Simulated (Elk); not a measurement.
The system is BaS.

```
Ba S
1.0
     0.00000    3.19375    3.19375
     3.19375    0.00000    3.19375
     3.19375    3.19375    0.00000
Ba S
1 1
Direct
  0.00000 0.00000 0.00000
  0.50000 0.50000 0.50000
```

Base run:

* Program: Elk 11.2.3 (patched build)
* Functional: LDA
* Potentials or basis: APW+lo
* rgkmax: 8
* k mesh: 7 × 7 × 7
* Occupations: fermi-dirac, width 0.05 eV
* Spin: no spin polarisation

Its results: band gap on the k mesh 2.07 eV, indirect (least direct gap 2.18 eV).

Problem. The run is repeated on the same cell with these changes: functional from LDA to TB-mBJ. What comes out?

Solution. Band gap on the k mesh 3.28 eV, indirect (least direct gap 3.36 eV).

Caveats: spin-orbit coupling is left out, which moves the levels of the heavy elements; this is a model potential without an energy functional, so only levels have meaning (some runs).

A k mesh can miss the band edges.

Wall times with 2 atoms in the input: LDA band structure, 9 s; TB-mBJ band structure, 64 s. They ran on 4 threads of Arm Neoverse V1. Launch command: `OMP_NUM_THREADS=4 elk`. This isn't a like-for-like benchmark. The hosts were shared with other jobs, which can slow a run.
